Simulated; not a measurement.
A sublattice moved along a line in NiO2

Computed with DFT PBEsol, scalar-relativistic, plane waves, PAW. The runs took a 420 eV cutoff, a Γ-centred 12×12×4 mesh and Gaussian smearing (0.05 eV). No spin polarisation. A magnetic state may lie lower. Energies are free energies at this smearing, counted from the undisturbed cell; pressure is positive in compression.

Zero of the scan (relaxed at this level; it needn't be the usual structure):

```
Ni O
1.0
     2.78334    0.00000    0.00000
    -1.39167    2.41044    0.00000
     0.00000    0.00000   10.84305
Ni O
2 4
Direct
  0.00000 0.00000 0.00000
  0.00000 0.00000 0.50000
  0.66667 0.33333 0.08609
  0.66667 0.33333 0.41391
  0.33333 0.66667 0.91391
  0.33333 0.66667 0.58609
```

The cell holds layers and no dispersion correction was added, so their binding is poorly described.

Every Ni atom is moved by x along the Cartesian unit vector (0.000, -0.865, 0.502); the cell and all other atoms stay fixed.

| x (Å) | ΔE (meV/cell) | force along x on the moved atoms (eV/Å) | pressure (GPa) | gap on the mesh (eV) |
| --- | --- | --- | --- | --- |
| -0.3000 | 2565.8 | 17.94 | 14.3 | 0.55 |
| -0.1500 | 619.1 | 8.35 | 3.4 | 1.06 |
| 0.0000 | 0.0 | 0.00 | 0.0 | 1.16 |
| 0.0750 | 153.6 | -4.11 | 0.9 | 1.13 |
| 0.2250 | 1413.1 | -12.90 | 7.9 | 0.90 |

Cost: 5 runs of about 7.5 core-minutes in all, on Intel Xeon Processor @ 2.50GHz (Skylake/Cascade Lake) (shared hosts).